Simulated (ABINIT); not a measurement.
# MnAu (P4/mmm) in ABINIT: single point with PBE

Aim: the single point of MnAu with PBE.

Everything below comes from runs of ABINIT 10.8.3 (patched build). Logs are shortened: lines on timing, memory, paths and dates and some standing lists are left out, and cuts for length are marked. The log counts tension as positive stress, the text compression.

### 1 The crystal as given

Symmetry: P4/mmm, No. 123, tetragonal system. The conventional cell has a = 3.189 Å, b = 3.189 Å, c = 3.310 Å, α = 90.00°, β = 90.00°, γ = 90.00°. Au (site symmetry 4/mmm) has 8 Mn at 2.80 Å and 4 Au at 3.19 Å as nearest neighbours. Mn (site symmetry 4/mmm) is surrounded by 8 Au at 2.80 Å and 4 Mn at 3.19 Å.

The cell comes from a database or a generator and needn't be the stable form of this composition.

### 2 Single point, PBE, non-collinear spin, ferromagnetic start

run.abi

```
# Pseudopotentials
pp_dirpath "./"
pseudos "Au.GGA_PBE-JTH.xml, Mn.GGA_PBE-JTH.xml"

# Structure
acell 3.188725 3.188725 3.309863 Angstrom
rprim
     1.0000000000     0.0000000000     0.0000000000
     0.0000000000     1.0000000000     0.0000000000
     0.0000000000     0.0000000000     1.0000000000
ntypat 2
znucl 79 25
natom 2
typat 1 2
xred
     0.0000000000     0.0000000000     0.0000000000
     0.5000000000     0.5000000000     0.5000000000

# Plane-wave basis
ecut 707.496042 eV
pawecutdg 48.0
pawxcdev 0

# k points
kptopt 3
ngkpt 3 3 3
nshiftk 1
shiftk 0.0 0.0 0.0

# Exchange and correlation
ixc 11

# Bands and occupations
nband 36
occopt 3
tsmear 0.00183747

# Spin
nsppol 1
nspinor 2
nspden 4
spinat
     0.0000000000     0.0000000000     0.0000000000
     2.3090000000     2.3090000000     2.3090000000
nsym 1
pawspnorb 0

# SCF cycle
nstep 80
tolvrs 1.0e-9

# Output
iomode 3
prtwf 0
prtden 0
prteig 0
prtebands 0
enunit 2
```

Potentials or basis: JTH PAW PBE v2.0.

On the command line:

```bash
$ abinit run.abi > log 2>&1
```

run.abo:

```text
.Version 10.8.3 of ABINIT
 Symmetries : space group P1 (#  1); Bravais aP (primitive triclinic)
================================================================================
 Values of the parameters that define the memory need of the present run
     intxc =       0    ionmov =       0      iscf =      17    lmnmax =      18
     lnmax =       6     mgfft =      30  mpssoang =       3    mqgrid =    3001
     natom =       2  nloc_mem =       2    nspden =       4   nspinor =       2
    nsppol =       1      nsym =       1    n1xccc =       1    ntypat =       2
    occopt =       3   xclevel =       2
       mpw =        1458          nfft =       27000          nkpt =          27
 PAW method is used; the additional fine FFT grid is defined by:
   mgfftf=        40    nfftf =     64000
================================================================================
================================================================================

--------------------------------------------------------------------------------
------------- Echo of variables that govern the present computation ------------
--------------------------------------------------------------------------------
 -outvars: echo values of preprocessed input variables --------
            acell      6.0258169408E+00  6.0258169408E+00  6.2547345843E+00 Bohr
              amu      1.96966540E+02  5.49380500E+01
             ecut      2.60000000E+01 Hartree
           enunit           2
              ixc          11
           kptopt           3
         kptrlatt        3    0    0      0    3    0      0    0    3
          kptrlen      1.80774508E+01
            natom           2
            nband          36
            ngfft          30      30      30
          ngfftdg          40      40      40
             nkpt          27
           nspden           4
          nspinor           2
            nstep          80
             nsym           1
           ntypat           2
           occopt           3
        pawecutdg      4.80000000E+01 Hartree
         pawxcdev           0
           prtden           0
        prtebands           0
           prteig           0
            prtwf           0
          spgroup           1
           spinat      0.0000000000E+00  0.0000000000E+00  0.0000000000E+00
                       2.3090000000E+00  2.3090000000E+00  2.3090000000E+00
           tolvrs      1.00000000E-09
           tsmear      1.83747000E-03 Hartree
            typat      1  2
           useylm           1
           xangst      0.0000000000E+00  0.0000000000E+00  0.0000000000E+00
                       1.5943625000E+00  1.5943625000E+00  1.6549315000E+00
            xcart      0.0000000000E+00  0.0000000000E+00  0.0000000000E+00
                       3.0129084704E+00  3.0129084704E+00  3.1273672921E+00
             xred      0.0000000000E+00  0.0000000000E+00  0.0000000000E+00
                       5.0000000000E-01  5.0000000000E-01  5.0000000000E-01
            znucl       79.00000   25.00000

================================================================================

 chkinp: Checking input parameters for consistency.

================================================================================
== DATASET  1 ==================================================================

--- !DatasetInfo
iteration_state: {dtset: 1, }
dimensions: {natom: 2, nkpt: 27, mband: 36, nsppol: 1, nspinor: 2, nspden: 4, mpw: 1458, }
cutoff_energies: {ecut:  26.0, pawecutdg:  48.0, }
electrons: {nelect:   2.60000000E+01, charge:   0.00000000E+00, occopt:   3.00000000E+00, tsmear:   1.83747000E-03, }
meta: {optdriver: 0, ionmov: 0, optcell: 0, iscf: 17, paral_kgb: 0, }
...

 Exchange-correlation functional for the present dataset will be:
  GGA: Perdew-Burke-Ernzerhof functional - ixc=11
  J.P.Perdew, K.Burke, M.Ernzerhof, PRL 77, 3865 (1996)

 Real(R)+Recip(G) space primitive vectors, cartesian coordinates (Bohr,Bohr^-1):
 R(1)=  6.0258169  0.0000000  0.0000000  G(1)=  0.1659526  0.0000000  0.0000000
 R(2)=  0.0000000  6.0258169  0.0000000  G(2)=  0.0000000  0.1659526  0.0000000
[... 93 lines left out ...]
- [  0.0000E+00,   0.0000E+00,   0.0000E+00, Au]
- [  5.0000E-01,   5.0000E-01,   5.0000E-01, Mn]
cartesian_forces: # hartree/bohr
- [  1.05387012E-07,   7.71375680E-09,   1.69741458E-09, ]
- [ -1.05387012E-07,  -7.71375680E-09,  -1.69741458E-09, ]
force_length_stats: {min:   1.05682570E-07, max:   1.05682570E-07, mean:   1.05682570E-07, }
...

 Integrated electronic and magnetization densities in atomic spheres:
 ------------------------------------------------------------------------------------------------------------
 Radius=ratsph(iatom), smearing ratsm=  0.0000. mag(i)=approximate local magnetic moment.
    Atom    Radius     Total density      |mag|      mag(x)      mag(y)      mag(z)    mag(theta)  mag(phi)
    1 Au   2.50870        9.517403      0.001851    0.001068    0.001075    0.001064   54.917779   45.182277
    2 Mn   2.11192       13.069349      3.399871    1.963352    1.973918    1.951414   54.972676   45.153751
 ------------------------------------------------------------------------------------------------------------
 Total magnetization (spheres)
 (cart.coord.)                                      1.964420    1.974993    1.952478
 (sph.coord.)                           3.401722                                       54.972646   45.153767
 Total magnetization (exact)
 (cart.coord.)                                      2.058659    2.069738    2.046143
 (sph.coord.)                           3.564911                                       54.972649   45.153752

================================================================================

 ----iterations are completed or convergence reached----

 Mean square residual over all n,k,spin=   19.836E-12; max=  67.144E-10
 reduced coordinates (array xred) for    2 atoms
       0.000000000000      0.000000000000      0.000000000000
       0.500000000000      0.500000000000      0.500000000000
 rms dE/dt=  3.6803E-07; max dE/dt=  6.2989E-07; dE/dt below (all hartree)
    1      -0.000000640197     -0.000000027729     -0.000000030610
    2       0.000000629889      0.000000065234     -0.000000009376

 cartesian coordinates (angstrom) at end:
    1      0.00000000000000     0.00000000000000     0.00000000000000
    2      1.59436250000000     1.59436250000000     1.65493150000000

 cartesian forces (hartree/bohr) at end:
    1      0.00000010538701     0.00000000771376     0.00000000169741
    2     -0.00000010538701    -0.00000000771376    -0.00000000169741
 frms,max,avg= 6.1015860E-08 1.0538701E-07   8.553E-10 -3.112E-09  3.197E-09 h/b

 cartesian forces (eV/Angstrom) at end:
    1      0.00000541921804     0.00000039665732     0.00000008728457
    2     -0.00000541921804    -0.00000039665732    -0.00000008728457
 frms,max,avg= 3.1375617E-06 5.4192180E-06   4.398E-08 -1.600E-07  1.644E-07 e/A
 length scales=  6.025816940835  6.025816940835  6.254734584276 bohr
              =  3.188725000000  3.188725000000  3.309863000000 angstroms
 Fermi (or HOMO) energy (hartree) =   0.27585   Average Vxc (hartree)=  -0.41834
 Eigenvalues (hartree) for nkpt=  27  k points:
 kpt#   1, nband= 36, wtk=  0.03704, kpt=  0.0000  0.0000  0.0000 (reduced coord)
  -2.69992   -2.56035   -1.55187   -1.55093   -1.55093   -1.41484   -1.41423   -1.41423
  -0.06227   -0.05393    0.04459    0.04594    0.05186    0.05420    0.11308    0.11308
   0.11842    0.12182    0.12182    0.12620    0.19236    0.19775    0.23041    0.23149
   0.23149    0.30511    0.31111    0.33978    0.33978    0.34039    0.47383    0.48594
   0.51434    0.51434    0.52616    0.52616
      occupation numbers for kpt#   1
   1.00000    1.00000    1.00000    1.00000    1.00000    1.00000    1.00000    1.00000
   1.00000    1.00000    1.00000    1.00000    1.00000    1.00000    1.00000    1.00000
   1.00000    1.00000    1.00000    1.00000    1.00000    1.00000    1.00000    1.00000
   1.00000    0.00000    0.00000    0.00000    0.00000    0.00000    0.00000    0.00000
   0.00000    0.00000    0.00000    0.00000
 prteigrs : prtvol=0 or 1, do not print more k-points.

 Fermi (or HOMO) energy (eV) =   7.50628   Average Vxc (eV)= -11.38353
 Eigenvalues (   eV  ) for nkpt=  27  k points:
 kpt#   1, nband= 36, wtk=  0.03704, kpt=  0.0000  0.0000  0.0000 (reduced coord)
 -73.46861  -69.67061  -42.22851  -42.20302  -42.20302  -38.49967  -38.48318  -38.48318
  -1.69439   -1.46740    1.21323    1.25010    1.41114    1.47480    3.07704    3.07704
   3.22226    3.31501    3.31501    3.43412    5.23427    5.38118    6.26980    6.29912
   6.29912    8.30239    8.46563    9.24598    9.24598    9.26245   12.89358   13.22323
  13.99592   13.99592   14.31741   14.31741
 prteigrs : prtvol=0 or 1, do not print more k-points.

--- !EnergyTerms
iteration_state     : {dtset: 1, }
comment             : Components of total free energy in Hartree
kinetic             :  2.15709871357712E+01
hartree             :  2.94146711615646E+01
xc                  : -6.69732072033389E+00
Ewald energy        : -1.02135849021515E+02
psp_core            :  7.44609425456659E+00
local_psp           : -8.28748523400965E+01
PAW spherical_terms : -5.69197139521740E+00
internal            : -1.38968240925260E+02
'-kT*entropy'       : -5.57593244218189E-04
total_energy        : -1.38968798518504E+02
total_energy_eV     : -3.78153365262693E+03
...

--- !EnergyTermsDC
iteration_state     : {dtset: 1, }
comment             : '"Double-counting" decomposition of free energy'
band_energy         : -1.17995234546028E+01
Ewald energy        : -1.02135849021515E+02
psp_core            :  7.44609425456659E+00
xc_dc               : -2.77421754886074E+01
PAW spherical_terms : -4.73677164676642E+00
internal            : -1.38968225356925E+02
'-kT*entropy'       : -5.57593244218189E-04
total_energy_dc     : -1.38968782950169E+02
total_energy_dc_eV  : -3.78153322899095E+03
...

--- !EnergyTermsWithPAWCore
iteration_state     : {dtset: 1, }
comment             : 'Components of total free energy, including PAW core contributions'
Total energy        : -2.01706217442323E+04
Total energy DC     : -2.01706217286639E+04
Total energy (eV)   : -5.48870579103887E+05
Total energy DC (eV): -5.48870578680251E+05
...

 Cartesian components of stress tensor (hartree/bohr^3)
  sigma(1 1)=  2.25881073E-04  sigma(3 2)= -4.20531065E-11
  sigma(2 2)=  2.25881122E-04  sigma(3 1)= -7.47176363E-11
  sigma(3 3)=  9.69557175E-06  sigma(2 1)= -5.39814379E-11

-Cartesian components of stress tensor (GPa)         [Pressure= -4.5255E+00 GPa]
- sigma(1 1)=  6.64565060E+00  sigma(3 2)= -1.23724511E-06
- sigma(2 2)=  6.64565206E+00  sigma(3 1)= -2.19826875E-06
- sigma(3 3)=  2.85253569E-01  sigma(2 1)= -1.58818874E-06

== END DATASET(S) ==============================================================
================================================================================

 -outvars: echo values of variables after computation  --------
            acell      6.0258169408E+00  6.0258169408E+00  6.2547345843E+00 Bohr
           etotal     -1.3896878295E+02
            fcart      1.0538701182E-07  7.7137568010E-09  1.6974145800E-09
                      -1.0538701182E-07 -7.7137568010E-09 -1.6974145800E-09
           strten      2.2588107262E-04  2.2588112249E-04  9.6955717528E-06
                      -4.2053106497E-11 -7.4717636304E-11 -5.3981437929E-11
           xangst      0.0000000000E+00  0.0000000000E+00  0.0000000000E+00
                       1.5943625000E+00  1.5943625000E+00  1.6549315000E+00
             xred      0.0000000000E+00  0.0000000000E+00  0.0000000000E+00
                       5.0000000000E-01  5.0000000000E-01  5.0000000000E-01
 Calculation completed.
```

It took 5.2 min on 1 thread of AMD EPYC 7R43 (Zen 3), shared host; peak memory 0.25 GiB.

What came out:

- Free energy: -3781.5332 eV
- Pressure: -4.5 GPa
- Band gap on the k mesh: none (metal or under the smearing width)
- Net moment: 3.56 μB per cell
- Valence electrons inside the program's atomic spheres: Au 9.52; Mn 13.07

Moments on the atoms (μB; x, y, z):
```
Au  0.00 0.00 0.00
Mn  1.96 1.97 1.95
```

Caveat: the k mesh is coarse (spacing up to 0.66 Å⁻¹), so the values aren't converged. The run has no spin-orbit coupling, so splittings on Au are missing.
